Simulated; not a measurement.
**Ba₂N: levels along high-symmetry lines**

```
CELL_PARAMETERS angstrom
1.99540 1.15204 7.35967
-1.99540 1.15204 7.35967
0.00000 -2.30409 7.35967
ATOMIC_POSITIONS crystal
Ba 0.26690 0.26690 0.26690
Ba 0.73310 0.73310 0.73310
N 0.00000 0.00000 0.00000
```

Atoms are numbered in the order listed.

The cell is COD entry 1535917, as deposited and not checked against the literature; nothing was relaxed.

Spin–orbit coupling is left out, though it moves levels of the heavy atoms by tenths of an eV or more.

All numbers below come from DFT, LDA, all-electron LAPW, scalar-relativistic.

The runs use a Γ-centred 9×9×9 k mesh, Fermi–Dirac smearing of 0.02 eV, basis error target 1 meV/atom, no spin polarisation.

Points in fractions of the reciprocal vectors of this cell: Γ (0, 0, 0), T (0.5, 0.5, 0.5), H2 (0.817, 0.183, 0.5), H0 (0.5, -0.183, 0.183), L (0.5, 0, 0), S0 (0.342, -0.342, 0), S2 (0.658, 0, 0.342), F (0.5, 0, 0.5). The path runs Γ–T–H2–H0–L–Γ–S0–S2–F. Energies are in eV from the Fermi level; (×n) counts levels within 4 meV of each other, which need not be degenerate by symmetry.

Is there a gap?

none: with an odd electron count and no spin polarisation the bands can't all be full, a metal in this set-up (in compounds, spin order or a distortion in a larger cell can open a gap).

List the levels between -8 and 2.5 eV at the symmetry points.


Γ: -2.92, -2.10 (×2), -1.52, 1.71, 1.90, 2.38 (×2)
T: -3.02, -2.10 (×2), -0.67, 0.35, 2.09, 2.46 (×2)
H2: -1.91, -1.78, -1.53, 0.84, 0.96, 1.31, 1.94, 2.40
H0: -1.91, -1.78, -1.53, 0.84, 0.96, 1.31, 1.94, 2.40
L: -2.36, -1.72, -1.54, 0.07, 0.76, 1.35, 2.21
S0: -1.88, -1.80, -1.52, 0.80, 1.04, 1.29, 1.98, 2.33
S2: -1.88, -1.80, -1.52, 0.80, 1.04, 1.29, 1.98, 2.33
F: -2.49, -1.75, -1.57, -0.18, 0.53, 1.38

Run time: the run behind this (3 atoms in its input) took 70 s on one thread of Arm Neoverse V2, with a peak memory of 0.56 GiB. The command was `dft run input.yaml --threads 1 --pin off --max-ram 4096MiB --backend cpu --events-out ev --progress --plain --runs-dir out`. The host was shared, so the time is rough. The program was a development build.
